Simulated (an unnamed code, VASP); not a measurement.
## ZrS: VASP and the unnamed code over several settings

```
Zr S
1.0
     0.00000    2.62500    2.62500
     2.62500    0.00000    2.62500
     2.62500    2.62500    0.00000
Zr S
1 1
Direct
  0.00000 0.00000 0.00000
  0.50000 0.50000 0.50000
```

Single points on this cell with VASP 6.6.1 and the unnamed code. Each row is one pair of runs. Alike in all rows: spin: off; k mesh: 9 × 9 × 9; the unnamed code's potentials, cutoff: unnamed-code PAW, 420 eV.

| level | smearing | VASP's potentials, cutoff | gap on the k mesh at the Fermi level (eV), VASP | gap on the k mesh at the Fermi level (eV), the unnamed code | pressure (GPa), VASP | pressure (GPa), the unnamed code |
| --- | --- | --- | --- | --- | --- | --- |
| PBE | fermi-dirac, width 0.05 eV | VASP PAW PBE potentials, release 64 (Zr_sv, S), 520 eV | none | none | -1.6 | -1.7 |
| PBE | gaussian, width 0.02 eV | VASP PAW PBE potentials, release 64 (Zr_sv, S), 520 eV | none | none | -1.7 | -1.7 |
| PBE | gaussian, width 0.02 eV | VASP PAW PBE potentials, release 64 (Zr_sv, S), 500 eV | none | none | -1.7 | -1.7 |
| PBEsol | gaussian, width 0.05 eV | VASP PAW PBE potentials, release 64 (Zr_sv, S), 520 eV | none | none | -6.3 | -6.5 |
| PBEsol | fermi-dirac, width 0.05 eV | VASP PAW PBE potentials, release 64 (Zr_sv, S), 520 eV | ? | none | ? | -6.5 |

Fill in what VASP gave in row 5.

gap on the k mesh at the Fermi level (eV): none; pressure (GPa): -6.3.

A gap of «none» marks a metal or a gap that the smearing closes.

Caveats: the PAW data sets were made with another functional, which shifts forces and pressure a little (VASP); the PAW data sets come from PBE, with cores solved anew for the run's functional, which leaves a small shift of forces and pressure (unnamed code).

Wall times: PBE single point in the unnamed code (2 runs), 0.92 to 2.1 s each on 1 to 2 threads; PBEsol single point in the unnamed code (2 runs), 0.97 to 3.7 s each on 1 to 2 threads. They ran on various AMD EPYC, Arm Neoverse and Intel Xeon processors. Each time covers all that its run computed. The hosts were shared with other jobs. The unnamed code was a development build.
